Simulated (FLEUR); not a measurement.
Input of a FLEUR MaX-R8.1 (later development tree) run:

Contents of inp.xml:

```xml
<?xml version="1.0" encoding="UTF-8" standalone="no"?>
<fleurInput fleurInputVersion="0.39">
   <comment>
      BIr                                                                                                 
   </comment>
   <calculationSetup>
      <cutoffs Kmax="4.9" Gmax="15.2" GmaxXC="15.2" numbands="0"/>
      <scfLoop itmax="100" minDistance="0.0002" maxIterBroyd="50" imix="Anderson" alpha="0.05" precondParam="0.0" spinf="2.0" sdNocoIR="T"/>
      <coreElectrons ctail="T" frcor="F" kcrel="0" coretail_lmax="0"/>
      <xcFunctional name="PBEs" relativisticCorrections="F"/>
      <magnetism jspins="1"/>
      <soc l_soc="F" theta="0.0" phi="0.0" spav="F"/>
      <expertModes spex="0" secvar="F"/>
      <geometryOptimization l_f="F" forcealpha="1.0" forcemix="BFGS" epsdisp="0.00001" epsforce="0.00001"/>
      <ldaU l_linMix="F" mixParam="0.05" spinf="1.0"/>
   </calculationSetup>
   <cell>
      <bzIntegration valenceElectrons="34.0" mode="hist" fermiSmearingEnergy="0.00183747">
         <kPointListSelection listName="default-1"/>
         <!-- k-points included here -->
         <xi:include xmlns:xi="http://www.w3.org/2001/XInclude" href="kpts.xml"> </xi:include>
      </bzIntegration>
      <!-- symmetry operations included here -->
      <xi:include xmlns:xi="http://www.w3.org/2001/XInclude" href="sym.xml"> </xi:include>
      <bulkLattice scale="1.0">
         <bravaisMatrix>
            <row-1>    5.7487511111209662     0.0000000000000000     0.0000000000000000</row-1>
            <row-2>   -2.8743755555604831     4.9785645021795801     0.0000000000000000</row-2>
            <row-3>    0.0000000000000000     0.0000000000000000     5.1078773882774096</row-3>
         </bravaisMatrix>
      </bulkLattice>
   </cell>
   <atomSpecies>
      <species name="Iridium (Ir)" element="Ir" atomicNumber="77">
         <mtSphere radius="2.37" gridPoints="793" logIncrement="0.017"/>
         <atomicCutoffs lmax="10" lnonsphr="10"/>
         <electronConfig flipSpins="F">
            <coreConfig>(1s1/2) (2s1/2) (2p1/2) (2p3/2) (3s1/2) (3p1/2) (3p3/2) (4s1/2) (3d3/2) (3d5/2) (4p1/2) (4p3/2) (4d3/2) (4d5/2)</coreConfig>
            <valenceConfig>(4f5/2) (4f7/2) (5s1/2) (5p1/2) (5p3/2) (6s1/2) (5d3/2) (5d5/2)</valenceConfig>
            <stateOccupation state="(5d3/2)" spinUp="1.400000" spinDown="1.400000"/>
            <stateOccupation state="(5d5/2)" spinUp="2.100000" spinDown="2.100000"/>
         </electronConfig>
         <energyParameters s="6" p="6" d="5" f="5"/>
         <ldaU l="2" U="5" J="0.0" l_amf="F"/>
         <lo type="SCLO" l="0" n="5" eDeriv="0"/>
         <lo type="SCLO" l="0" n="5" eDeriv="1"/>
         <lo type="SCLO" l="1" n="5" eDeriv="0"/>
         <lo type="SCLO" l="1" n="5" eDeriv="1"/>
         <lo type="SCLO" l="3" n="4" eDeriv="0"/>
         <lo type="SCLO" l="3" n="4" eDeriv="1"/>
      </species>
      <species name="Boron (B)" element="B" atomicNumber="5">
         <mtSphere radius="1.47" gridPoints="489" logIncrement="0.021"/>
         <atomicCutoffs lmax="8" lnonsphr="8"/>
         <electronConfig flipSpins="F">
            <coreConfig>(1s1/2)</coreConfig>
            <valenceConfig>(2s1/2) (2p1/2) (2p3/2)</valenceConfig>
            <stateOccupation state="(2p1/2)" spinUp="0.166667" spinDown="0.166667"/>
            <stateOccupation state="(2p3/2)" spinUp="0.333333" spinDown="0.333333"/>
         </electronConfig>
         <energyParameters s="2" p="2" d="3" f="4"/>
         <lo type="SCLO" l="0" n="2" eDeriv="2"/>
         <lo type="SCLO" l="1" n="2" eDeriv="2"/>
         <lo type="SCLO" l="2" n="3" eDeriv="2"/>
      </species>
   </atomSpecies>
   <atomGroups>
      <atomGroup species="Iridium (Ir)">
         <relPos label="                   1">-1.000/3.000 1.000/3.000 .0000000000</relPos>
         <force calculate="T" relaxXYZ="TTT"/>
      </atomGroup>
      <atomGroup species="Boron (B)">
         <relPos label="                   2">.0000000000 .0000000000 1.000/2.000</relPos>
         <force calculate="T" relaxXYZ="TTT"/>
      </atomGroup>
   </atomGroups>
   <output dos="F" band="F" slice="F">
      <checks vchk="F" cdinf="F"/>
      <bandDOS minEnergy="-.5*Htr" maxEnergy="0.5*Htr" sigma="0.015" storeEVData="T"/>
      <vacuumDOS vacdos="F" integ="F" star="F" nstars="0" locx1="0.0" locy1="0.0" locx2="0.0" locy2="0.0" nstm="0" tworkf="0.0"/>
      <unfoldingBand unfoldBand="F" supercellX="1" supercellY="1" supercellZ="1"/>
      <plotting iplot="0" polar="F">
         <plot TwoD="T" vec1="  1.0  0.0  0.0" vec2="  0.0  1.0  0.0" vec3="  0.0  0.0  1.0" zero="  0.0  0.0  0.0" file="plot"/>
      </plotting>
      <chargeDensitySlicing numkpt="0" minEigenval="0.0" maxEigenval="0.0" nnne="0" pallst="F"/>
      <specialOutput eonly="F"/>
      <moessbauerParams electricFieldGradient="T" isomerShift="T" coreHyperfine="T" valenceHyperfine="T"/>
      <magneticCircularDichroism mcd="F" energyLo="-10.0" energyUp="0.0"/>
   </output>
  <!-- We include the file relax.xml here to enable relaxations (see documentation) -->
  <xi:include xmlns:xi="http://www.w3.org/2001/XInclude" href="relax.xml"> <xi:fallback/> </xi:include>
</fleurInput>
```

File crystal.txt:

```
BIr
&input cartesian=F /
3.0421080792  0.0000000000  0.0000000000
-1.5210540396  2.6345428776  0.0000000000
0.0000000000  0.0000000000  2.7029723100
1.8897261246
1.0 1.0 1.0

2
77 0.6666666667  0.3333333333  0.0000000000
5 0.0000000000  0.0000000000  0.5000000000

&kpt div1=8 div2=8 div3=8 gamma=T /
```

Potentials or basis: all-electron, FLAPW.

Launch:

```bash
$ inpgen -f crystal.txt -profile fastHighL
$ # inp.xml edited to the form shown
$ fleur_MPI
```

(1) Estimate the band gap on the k mesh.

## Answers

(1) none (metal or under the smearing width).

Caveat: U without spin polarisation on a metal has little footing; the U is typed as a test and isn't derived for this compound.

Timing: the PBEsol+U single point behind this (2 atoms in its input) took 55 s of wall time on one thread of Arm Neoverse V2. Command: `inpgen -f crystal.txt -profile fastHighL; fleur_MPI`. The host was shared with other jobs.
